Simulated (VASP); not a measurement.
# CdO (P6_3mc) in VASP: settings compared, part 2 of 2

VASP 6.6.1. Earlier steps stand in the parts before.

### Step 3. Band structure, BLYP

INCAR reads:

```
SYSTEM = CdO
PREC     = Accurate       ! precision mode
ENCUT    = 520            ! plane-wave cutoff, eV
EDIFF    = 1E-7           ! SCF threshold, eV
ISMEAR   = -1             ! smearing method
SIGMA    = 0.05           ! smearing width, eV
LREAL    = .False.        ! projectors in reciprocal space
LASPH    = .True.         ! aspherical terms in the spheres
NELM     = 100            ! most SCF steps
ALGO     = Normal         ! electronic algorithm
ISIF     = 2              ! what is computed and relaxed
LWAVE    = .False.        ! write WAVECAR
LCHARG   = .False.        ! write CHGCAR
GGA      = B5             ! functional
ALDAX    = 1.0          
AGGAX    = 1.0          
AGGAC    = 1.0          
ALDAC    = 0.0          
NBANDS   = 26             ! bands
```

KPOINTS reads:

```
Automatic mesh
0
Gamma
  8 8 5
  0 0 0
```

POSCAR reads:

```
CdO
1.0
    3.6438946123      0.0000000000      0.0000000000
   -1.8219473062      3.1557053030      0.0000000000
    0.0000000000      0.0000000000      5.7284941100
Cd O
2 2
Direct
    0.3333333333      0.6666666667      0.9986615200
    0.6666666667      0.3333333333      0.4986615200
    0.3333333333      0.6666666667      0.3862384800
    0.6666666667      0.3333333333      0.8862384800
```

KPOINTS_OPT reads:

```
path GMKGALHA,LM,KH
10
line-mode
reciprocal
 0.0000000000  0.0000000000  0.0000000000  G
 0.5000000000  0.0000000000  0.0000000000  M

 0.5000000000  0.0000000000  0.0000000000  M
 0.3333333333  0.3333333333  0.0000000000  K

 0.3333333333  0.3333333333  0.0000000000  K
 0.0000000000  0.0000000000  0.0000000000  G

 0.0000000000  0.0000000000  0.0000000000  G
 0.0000000000  0.0000000000  0.5000000000  A

 0.0000000000  0.0000000000  0.5000000000  A
 0.5000000000  0.0000000000  0.5000000000  L

 0.5000000000  0.0000000000  0.5000000000  L
 0.3333333333  0.3333333333  0.5000000000  H

 0.3333333333  0.3333333333  0.5000000000  H
 0.0000000000  0.0000000000  0.5000000000  A

 0.5000000000  0.0000000000  0.5000000000  L
 0.5000000000  0.0000000000  0.0000000000  M

 0.3333333333  0.3333333333  0.0000000000  K
 0.3333333333  0.3333333333  0.5000000000  H
```

Potentials or basis: VASP PAW PBE potentials, release 64 (Cd, O).

Launch:

```
cat potpaw_PBE.64/Cd/POTCAR potpaw_PBE.64/O/POTCAR > POTCAR
mpirun -np 1 vasp_std > vasp.out
```

Run time: 1.8 min. Hardware: 1 thread of Intel Xeon Platinum 8488C (Sapphire Rapids), shared host; peak memory 0.21 GiB.

The run converged. Its results:

```
Free energy             : -14.0580 eV
Pressure                : 7.5 GPa
Largest force           : 0.010 eV/Å
Band gap along the path : none (metal or under the smearing width)
```

Forces on the atoms (eV/Å):
```
Cd   0.000  0.000 -0.010
Cd   0.000  0.000 -0.010
O    0.000  0.000  0.010
O    0.000  0.000  0.010
```

Levels at the corners of the path, in eV from the Fermi level:
| point | band 15 | band 16 | band 17 | band 18 | band 19 | band 20 | band 21 | band 22 |
| --- | --- | --- | --- | --- | --- | --- | --- | --- |
| Γ | -0.71 | -0.23 | -0.14 | -0.08 | -0.08 | 3.96 | 6.71 | 11.58 |
| M | -2.32 | -1.89 | -1.03 | -0.82 | 4.30 | 5.78 | 6.96 | 7.15 |
| M | -2.32 | -1.89 | -1.03 | -0.82 | 4.30 | 5.78 | 6.96 | 7.15 |
| K | -3.12 | -1.56 | -1.56 | -1.49 | 5.85 | 5.85 | 6.94 | 7.62 |
| K | -3.12 | -1.56 | -1.56 | -1.49 | 5.85 | 5.85 | 6.94 | 7.62 |
| Γ | -0.71 | -0.23 | -0.14 | -0.08 | -0.08 | 3.96 | 6.71 | 11.58 |
| Γ | -0.71 | -0.23 | -0.14 | -0.08 | -0.08 | 3.96 | 6.71 | 11.58 |
| A | -0.39 | -0.39 | -0.39 | -0.39 | 2.27 | 2.27 | 8.91 | 8.91 |
| A | -0.39 | -0.39 | -0.39 | -0.39 | 2.27 | 2.27 | 8.91 | 8.91 |
| L | -1.32 | -1.32 | -1.11 | -1.11 | 4.85 | 4.85 | 6.59 | 6.59 |
| L | -1.32 | -1.32 | -1.11 | -1.11 | 4.85 | 4.85 | 6.59 | 6.59 |
| H | -2.26 | -2.26 | -1.00 | -1.00 | 6.46 | 6.46 | 7.13 | 7.13 |
| H | -2.26 | -2.26 | -1.00 | -1.00 | 6.46 | 6.46 | 7.13 | 7.13 |
| A | -0.39 | -0.39 | -0.39 | -0.39 | 2.27 | 2.27 | 8.91 | 8.91 |
| L | -1.32 | -1.32 | -1.11 | -1.11 | 4.85 | 4.85 | 6.59 | 6.59 |
| M | -2.32 | -1.89 | -1.03 | -0.82 | 4.30 | 5.78 | 6.96 | 7.15 |
| K | -3.12 | -1.56 | -1.56 | -1.49 | 5.85 | 5.85 | 6.94 | 7.62 |
| H | -2.26 | -2.26 | -1.00 | -1.00 | 6.46 | 6.46 | 7.13 | 7.13 |

Caveat: the PAW data sets were made with another functional, which shifts forces and pressure a little.

### Step 4. Band structure, PW91

INCAR reads:

```
SYSTEM = CdO
  PREC = Accurate
  ENCUT = 520
  EDIFF = 1E-6
  ISMEAR = -1
  SIGMA = 0.05
  LREAL = .False.
  LASPH = .True.
  NELM = 100
  ALGO = Normal
  ISIF = 2
  LWAVE = .False.
  LCHARG = .False.
  GGA = 91
```

KPOINTS reads:

```
regular mesh
0
Gamma
  8 8 5
  0 0 0
```

POSCAR is that of step 3.

KPOINTS_OPT is that of step 3.

Launch:

```
cat potpaw_PBE.64/Cd/POTCAR potpaw_PBE.64/O/POTCAR > POTCAR
mpirun -np 1 vasp_std > vasp.out
```

It took 80 s on 1 thread of Intel Xeon Platinum 8488C (Sapphire Rapids), shared host; peak memory 0.2 GiB.

The run converged. Its results:

- Free energy: -15.5952 eV
- Pressure: 3.5 GPa
- Largest force: 0.008 eV/Å
- Band gap along the path: none (metal or under the smearing width)

Forces in eV/Å, atoms in the order of the input:
```
Cd   0.000  0.000 -0.008
Cd   0.000  0.000 -0.008
O    0.000  0.000  0.008
O    0.000  0.000  0.008
```

Stress tensor (GPa, compression positive):
```
3.51 0.00 0.00
0.00 3.51 0.00
0.00 0.00 3.37
```

Levels at the corners of the path, in eV from the Fermi level:
| point | band 14 | band 15 | band 16 | band 17 | band 18 | band 19 | band 20 | band 21 | band 22 |
| --- | --- | --- | --- | --- | --- | --- | --- | --- | --- |
| Γ | -0.71 | -0.71 | -0.28 | -0.16 | -0.08 | -0.08 | 3.96 | 6.60 | 11.59 |
| M | -3.15 | -2.34 | -1.90 | -1.05 | -0.82 | 4.29 | 5.65 | 7.01 | 7.03 |
| M | -3.15 | -2.34 | -1.90 | -1.05 | -0.82 | 4.29 | 5.65 | 7.01 | 7.03 |
| K | -3.25 | -3.16 | -1.58 | -1.58 | -1.50 | 5.88 | 5.88 | 6.79 | 7.45 |
| K | -3.25 | -3.16 | -1.58 | -1.58 | -1.50 | 5.88 | 5.88 | 6.79 | 7.45 |
| Γ | -0.71 | -0.71 | -0.28 | -0.16 | -0.08 | -0.08 | 3.96 | 6.60 | 11.59 |
| Γ | -0.71 | -0.71 | -0.28 | -0.16 | -0.08 | -0.08 | 3.96 | 6.60 | 11.59 |
| A | -2.23 | -0.39 | -0.39 | -0.39 | -0.39 | 2.23 | 2.23 | 8.85 | 8.85 |
| A | -2.23 | -0.39 | -0.39 | -0.39 | -0.39 | 2.23 | 2.23 | 8.85 | 8.85 |
| L | -3.60 | -1.33 | -1.33 | -1.11 | -1.11 | 4.77 | 4.77 | 6.56 | 6.56 |
| L | -3.60 | -1.33 | -1.33 | -1.11 | -1.11 | 4.77 | 4.77 | 6.56 | 6.56 |
| H | -3.44 | -2.29 | -2.29 | -1.00 | -1.00 | 6.51 | 6.51 | 6.97 | 6.97 |
| H | -3.44 | -2.29 | -2.29 | -1.00 | -1.00 | 6.51 | 6.51 | 6.97 | 6.97 |
| A | -2.23 | -0.39 | -0.39 | -0.39 | -0.39 | 2.23 | 2.23 | 8.85 | 8.85 |
| L | -3.60 | -1.33 | -1.33 | -1.11 | -1.11 | 4.77 | 4.77 | 6.56 | 6.56 |
| M | -3.15 | -2.34 | -1.90 | -1.05 | -0.82 | 4.29 | 5.65 | 7.01 | 7.03 |
| K | -3.25 | -3.16 | -1.58 | -1.58 | -1.50 | 5.88 | 5.88 | 6.79 | 7.45 |
| H | -3.44 | -2.29 | -2.29 | -1.00 | -1.00 | 6.51 | 6.51 | 6.97 | 6.97 |

Caveat: the PAW data sets were made with another functional, which shifts forces and pressure a little.

### Step 5. For comparison

An earlier run on the cell as given: functional PBE; potentials or basis VASP PAW PBE potentials, release 64 (Cd, O); cutoff 520 eV; k mesh 8 × 8 × 5; occupations fermi-dirac, width 0.05 eV; no spin polarisation.

- Pressure: 3.8 GPa
- Largest force: 0.010 eV/Å
- Band gap on the k mesh: none (metal or under the smearing width)

### Step 6. The runs side by side

| task | level | pressure (GPa) | largest force (eV/Å) |
| --- | --- | --- | --- |
| band structure | revPBE | - | - |
| band structure | BLYP | 7.5 | 0.01 |
| band structure | PW91 | 3.5 | 0.01 |
| single point | PBE | 3.8 | 0.01 |

Alike in all rows: potentials or basis VASP PAW PBE potentials, release 64 (Cd, O); no spin polarisation; cell as given; k mesh 8 × 8 × 5; cutoff (eV) 520; smearing fermi-dirac 0.05 eV.

The pressure there spans 3.5 GPa (PW91) to 7.5 GPa (BLYP); a positive pressure means that this level wants a larger cell, a negative one a smaller.

Caveats: the PAW data sets were made with another functional, which shifts forces and pressure a little (some runs).

Absolute energies hang on the potentials; compare differences alone.
